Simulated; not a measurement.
Runs of the program on SiNi. The structure is orthorhombic, space group Pmmn (No. 59). The conventional cell has a = 2.943 Å, b = 3.280 Å, c = 4.677 Å, α = 90.00°, β = 90.00°, γ = 90.00°. Ni (site symmetry mm2) has 6 Si at 2.34 to 2.37 Å and 4 Ni at 2.65 Å as nearest neighbours. Si (site symmetry mm2) has 6 Ni at 2.34 to 2.37 Å and 4 Si at 2.65 Å as nearest neighbours. The cell is a database's computed one.

```tsv
task	level	cell	k mesh	cutoff (eV)	pressure (GPa)	moment (μB)	relaxed volume (Å³/atom)	largest force (eV/Å)
relaxation of cell and atoms	PBEsol	relaxed	7 × 6 × 5	-	0.0	0.00	(a)	-
projected density of states	PBE	as given	9 × 8 × 6	270	6.7	0.00	-	0.06
relaxation of cell and atoms	LDA	relaxed	7 × 6 × 5	-	0.0	0.00	10.98	-
relaxation of cell and atoms	PBE	relaxed	7 × 6 × 5	-	0.0	0.00	11.73	-
band structure	r2SCAN	as given	9 × 8 × 6	270	0.4	0.00	-	(b)
```

Alike in all rows: potentials or basis all-electron LAPW, scalar-relativistic; spin collinear, ferromagnetic start; smearing fermi-dirac 0.05 eV; basis error allowed 0.002 eV/atom.

Q: Fill in the values left out.

A: (a) 11.25; (b) 0.04.

Caveats: the starting moments weren't kept; the k mesh is thin for a metal, which can move the energy by tens of meV per atom (some runs).

Time and hardware: 5 timed runs behind this (inputs of 4 atoms) took 36 s to 1.7 min of wall time each (median 75 s), on 4 threads of Intel Xeon Platinum 8259CL (Skylake/Cascade Lake) or Intel Xeon Platinum 8375C (Ice Lake). For example: r2SCAN band structure, 56 s; PBE cell relaxation, 1.7 min. Each time covers all that its run computed. The hosts were shared with other jobs. The program was a development build.
